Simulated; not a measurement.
## MnSe (P63/mmc): energy against the cell's spin moment

The geometry is a structure from the Materials Project, held fixed and not relaxed.

Settings: PBE, 10×10×6 k mesh, Fermi–Dirac smearing of 0.05 eV. PAW means the program on its default frozen-core files; LAPW is all-electron LAPW. Site moments are integrated in spheres about the atoms, whose radii differ between the methods.

The first input and its command:

```yaml
crystal:
  lattice:
    - [3.8593697997, 0.0, 0.0]
    - [-1.9296848998, 3.3423122891, 0.0]
    - [0.0, 0.0, 5.972411]
  atoms:
    - { symbol: Mn, position: [0.0, 0.0, 0.0], spin: 4.0 }
    - { symbol: Mn, position: [0.0, 0.0, 0.5], spin: 4.0 }
    - { symbol: Se, position: [0.6666666667, 0.3333333333, 0.25] }
    - { symbol: Se, position: [0.3333333333, 0.6666666667, 0.75] }
magnetization:
  spin_polarized: true
kpoints:
  mp_grid: { grid: [10, 10, 6] }
scf:
  occupations: { method: fermi_dirac, width: 0.05 }
  lower_state_search: "off"
hamiltonian:
  xc: pbe
  pseudopotentials: { kind: paw }
output:
  forces: true
  stress: true
  eigenvalues: true
  populations: true
  dos: { projected: true, de: 0.1, e_range: [-8, 5] }
  write_density: true
  write_potential: true
  elf: true
  volumetric_format: npy
```

Command: `dft run input.yaml --threads 2 --pin off --max-ram 6144MiB --backend cpu --events-out ev --progress --plain --runs-dir out`

The input for «total moment held at 3.46 μB» by PAW differs from it in these lines, output keys apart:

```diff
-    - { symbol: Mn, position: [0.0, 0.0, 0.0], spin: 4.0 }
-    - { symbol: Mn, position: [0.0, 0.0, 0.5], spin: 4.0 }
+    - { symbol: Mn, position: [0.0, 0.0, 0.0], spin: 1.73 }
+    - { symbol: Mn, position: [0.0, 0.0, 0.5], spin: 1.73 }
+  initial_magnetization: 3.46
+  spin_locking: { lock_magnetization: hard }
```

The input for «total moment held at 1.73 μB» by LAPW differs from it in these lines, output keys apart:

```diff
-    - { symbol: Mn, position: [0.0, 0.0, 0.0], spin: 4.0 }
-    - { symbol: Mn, position: [0.0, 0.0, 0.5], spin: 4.0 }
+    - { symbol: Mn, position: [0.0, 0.0, 0.0], spin: 0.865 }
+    - { symbol: Mn, position: [0.0, 0.0, 0.5], spin: 0.865 }
+  initial_magnetization: 1.73
+  spin_locking: { lock_magnetization: hard }
-  pseudopotentials: { kind: paw }
+  pseudopotentials: { kind: all_electron, lapw: { basis_error: 0.001 } }
```

Each run fixes M = N↑ − N↓ with two Fermi levels; the holding field B = (E_F↑ − E_F↓)/2μB is the slope of the free energy against M over μB. Energies count from each method's free run. The held moment starts on the atoms that carry the free run's moments.

The free PAW run: Site moments (μB): Mn1 3.97, Mn2 3.97, Se3 0.07, Se4 0.07. Cell moment 8.65 μB.

```tsv
M (μB/cell)	ΔF PAW (meV/cell)	ΔF LAPW (meV/cell)	B, PAW (T)	largest site moment, PAW (μB)	pressure, PAW (GPa)
0.00	+2972.0	+2977.1	–	0.00	-20.1
1.73	+2539.2	+2494.0	-3621	0.83	-15.4
3.46	+2039.3	–	?	1.80	-16.7
5.19	+1193.4	–	-9024	2.68	-13.1
6.92	+385.1	–	-6426	3.38	-7.5
7.78	+117.4	–	-4189	3.69	-4.2
9.94	+295.9	–	+10195	4.33	6.1
11.24	+3207.4	+3208.6	?	4.50	13.1
```

Question: Fill in "B, PAW (T)" for the row "11.24".

Answer: +47024.

Question: What belongs in the row "3.46", column "B, PAW (T)"?

Answer: -7090.

Against an unpolarised PAW run, spin polarisation gains 743.0 meV per atom; the pressure goes from -20.1 to -0.4 GPa, the usual magnetovolume effect: the magnetic state wants the larger volume.

Question: Check μB·B = dF/dM between M = 9.94 and 11.24 μB with the PAW numbers.

Answer: ΔF/ΔM = +2911.5 meV / 1.30 = +2239.6 meV per μB, which is +38691 T with μB = 0.05788 meV/T. The mean of the two holding fields is +28609 T. The slope equals the mean of B over the step, so the two agree where B(M) is nearly straight between its ends; here they part, since B(M) bends or the state changes within the step.

Separate runs put a uniform field on the spins (g = 2):

| field (T) | M PAW (μB/cell) | M LAPW (μB/cell) |
| --- | --- | --- |
| 500 | 8.728 | 8.726 |
| 1000 | 8.815 | 8.814 |

The rows needn't lie on one branch: at M = 0 the run is unmagnetised, so slopes across such rows needn't follow B.

The runs typed with the search for lower states off end where their start leads. None of this fixes the real material's magnetic order: only patterns that fit the cell were computed, without spin fluctuations and on one mesh and smearing, with a functional that can overstate moments.

Time and hardware: 18 timed runs behind this (inputs of 4 atoms) took 6.7 s to 1.9 min of wall time each (median 20 s), on 2 threads of Arm Neoverse V1. The hosts were shared, so the times are rough. The program was a development build.
